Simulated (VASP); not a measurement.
A run of VASP 6.6.1:

Contents of INCAR:

```
SYSTEM = LiO
PREC = Accurate
ENCUT = 450
EDIFF = 1E-6
ISMEAR = 0
SIGMA = 0.02
LREAL = .FALSE.
LASPH = .TRUE.
NELM = 100
ALGO = Fast
ISIF = 2
LWAVE = .FALSE.
LCHARG = .FALSE.
GGA = PE
NBANDS = 10
```

The input KPOINTS:

```
Automatic mesh
0
G
  4 4 5
  0 0 0
```

File POSCAR:

```
LiO
1.0
    2.6716060000      0.0000000000      0.0000000000
    0.0000000000      2.6716060000      0.0000000000
    0.0000000000      0.0000000000      2.1318820000
O Li
1 1
Direct
    0.5000000000      0.5000000000      0.5000000000
    0.0000000000      0.0000000000      0.0000000000
```

Potentials or basis: VASP PAW PBE potentials, release 64 (O_GW, Li_GW).

Run with:

```console
$ cat potpaw_PBE.64/O_GW/POTCAR potpaw_PBE.64/Li_GW/POTCAR > POTCAR
$ mpirun -np 1 vasp_std > vasp.out
```

Hardware: 1 thread of AMD EPYC 9R14 (Zen 4), on a shared host.

Task: How long does it take, and how much memory?

Result: Run time: 2.7 s on 1 thread of AMD EPYC 9R14 (Zen 4) (shared host), peak memory 0.08 GiB. Counts: scf iterations 13, k points 18.
